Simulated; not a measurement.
**Vibrational response of SiP2**

These are results of an electronic-structure code, DFT PBE, scalar-relativistic, plane waves, PAW, not measurements. Settings: 420 eV plane-wave cutoff, Γ-centred 8×8×8 mesh, Fermi-Dirac smearing of 0.15 eV. No spin polarisation. Phonons by linear response, acoustic sum rule imposed.

The cell, relaxed at this level:
```yaml
crystal:
  lattice:
    - [5.74385, 0.00000, 0.00000]
    - [0.00000, 5.74385, 0.00000]
    - [0.00000, 0.00000, 5.74385]
  atoms:
    - { symbol: Si, position: [0.00000, 0.00000, 0.00000] }
    - { symbol: Si, position: [0.50000, 0.00000, 0.50000] }
    - { symbol: Si, position: [0.50000, 0.50000, 0.00000] }
    - { symbol: Si, position: [0.00000, 0.50000, 0.50000] }
    - { symbol: P, position: [0.39093, 0.39093, 0.39093] }
    - { symbol: P, position: [0.10907, 0.60907, 0.89093] }
    - { symbol: P, position: [0.89093, 0.10907, 0.60907] }
    - { symbol: P, position: [0.60907, 0.89093, 0.10907] }
    - { symbol: P, position: [0.60907, 0.60907, 0.60907] }
    - { symbol: P, position: [0.89093, 0.39093, 0.10907] }
    - { symbol: P, position: [0.10907, 0.89093, 0.39093] }
    - { symbol: P, position: [0.39093, 0.10907, 0.89093] }
```

It was relaxed at this level from a cell as deposited in COD. In a metal, frequencies depend on the k mesh and the smearing, soft modes most.

Q: Is this structure stable against zone-centre distortions?

A: Yes, at Γ: no optical mode is imaginary. Strains and other wave vectors aren't tested by this run.

Q: List the optical modes at Γ (i marks imaginary ones).

A:
```
frequency (cm⁻¹)  degeneracy
             168           1
             169           3
             184           2
             215           3
             304           3
             322           3
             330           3
             336           2
             338           1
             357           3
             360           2
             379           3
             445           1
             466           3
```

The PBE phonon run behind this took 7.5 min of wall time on one thread of Intel Xeon 6975P-C (Granite Rapids), with a peak memory of 2.1 GiB. The command was `dft run input.yaml --threads 1 --pin off --max-ram 2560MiB --backend cpu --events-out ev --progress --plain --runs-dir out`. The host was shared, and the program was a development build.
